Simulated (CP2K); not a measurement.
# EuO under changes of volume

One of the cells (17.013 Å³/atom); the others are scaled copies at fixed shape and fractional positions:

```
Eu O
1.0
     3.63729    0.00000    0.00000
     1.81864    3.14998    0.00000
     1.81864    1.04999    2.96983
Eu O
1 1
Direct
  0.00000 0.00000 0.00000
  0.50000 0.50000 0.50000
```

```yaml
Program: CP2K 2026.2
Functional: LDA
Potentials_or_basis: GTH_POTENTIALS Eu GTH-PADE-q17, O GTH-PADE-q6; DZVP-MOLOPT-SR-GTH, DZVP-MOLOPT-PBE-GTH basis
Density_cutoff: 8163 eV
k_mesh: 9 × 9 × 9
Occupations: fermi-dirac, width 0.1 eV
Spin: collinear spin, ferromagnetic start
Starting_moments: "[7.0, 0.0] μB"
```

```tsv
volume (Å³/atom)	energy over the lowest point (meV/atom)	pressure (GPa)
15.992	0.00	-2.1
16.333	6.51	-4.2
16.673	17.13	-6.0
17.013	?	?
17.354	48.87	-9.1
17.694	69.28	-10.3
18.034	92.17	-11.5
```

Task: What does the run at 17.013 Å³/atom give?

Result: Energy over the lowest point 31.38 meV/atom; pressure -7.6 GPa.

Worked out: A Birch-Murnaghan fit of order 3 (a polynomial in V^(-2/3)) to the other rows has its minimum at 15.69 Å³/atom, just outside them, with B0 = V·E''(V) = 111 GPa and B' = 4.4. It gives 31.36 meV/atom at 17.013 Å³/atom, against the run's 31.38, and -dE/dV = -7.5 GPa, against -7.6.

Energies are extrapolated to zero smearing.

Caveats: the basis of atomic orbitals isn't converged, which shifts pressures, moduli and gaps; a cell with one magnetic atom can't hold antiferromagnetic order, which such compounds often take; without U or exact exchange the f levels are misplaced, which can close gaps and shift moments and volumes.

Time and hardware: 7 timed runs behind this (LDA single point; inputs of 2 atoms) took 3.4 to 7.8 min of wall time each (median 5.4 min), on 4 threads of Arm Neoverse V1. Launch command: `OMP_NUM_THREADS=4 cp2k.psmp -i euo_eos.inp -o euo_eos.out`. The hosts were shared with other jobs.
